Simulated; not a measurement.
YSb, DFT, PBE, PAW with the program's default frozen-core files, scalar-relativistic, run on 1 thread of Arm Neoverse V2 on a shared host.

The cell is COD entry 1537612, as deposited and not checked against the literature; nothing was relaxed. It differs from other determinations. The listed cell was then made from it by scaling, straining or moving an atom.

Command: `dft run input.yaml --threads 1 --pin off --max-ram 2048MiB --backend cpu --events-out ev --progress --plain --runs-dir out`

```yaml
crystal:
  lattice:
    - [0.0, 3.0425322369, 3.0425322369]
    - [3.0425322369, 0.0, 3.0425322369]
    - [3.0425322369, 3.0425322369, 0.0]
  atoms:
    - { symbol: "Y", position: [0.5, 0.5, 0.5] }
    - { symbol: Sb, position: [0.0, 0.0, 0.0] }
kpoints:
  mp_grid: { grid: [11, 11, 11] }
scf:
  occupations: { method: fermi_dirac, width: 0.03 }
hamiltonian:
  xc: pbe
  pseudopotentials: { kind: paw }
output:
  forces: true
  stress: true
  eigenvalues: true
  efg: { contact_densities: true }
```

**Question.** How large is the problem that the program sets up?

**Answer.** 56 irreducible k-points, 1067 plane waves at Γ, 17 bands.

**Question.** Estimate the wall time and the peak memory.

**Answer.** 3.8 s of wall time for 6 SCF iterations, with a peak of 0.4 GiB. Times on shared machines scatter by tens of per cent.

**Question.** And the same cell and mesh by LAPW (all electrons), asked for forces, stress, eigenvalues, on the same hardware?

**Answer.** 12 s, peak memory 0.37 GiB.

**Question.** And the same cell and mesh by all-electron PAW (datasets made for this crystal), asked for forces, stress, eigenvalues, efg, on the same hardware?

**Answer.** 7 s, peak memory 0.48 GiB.
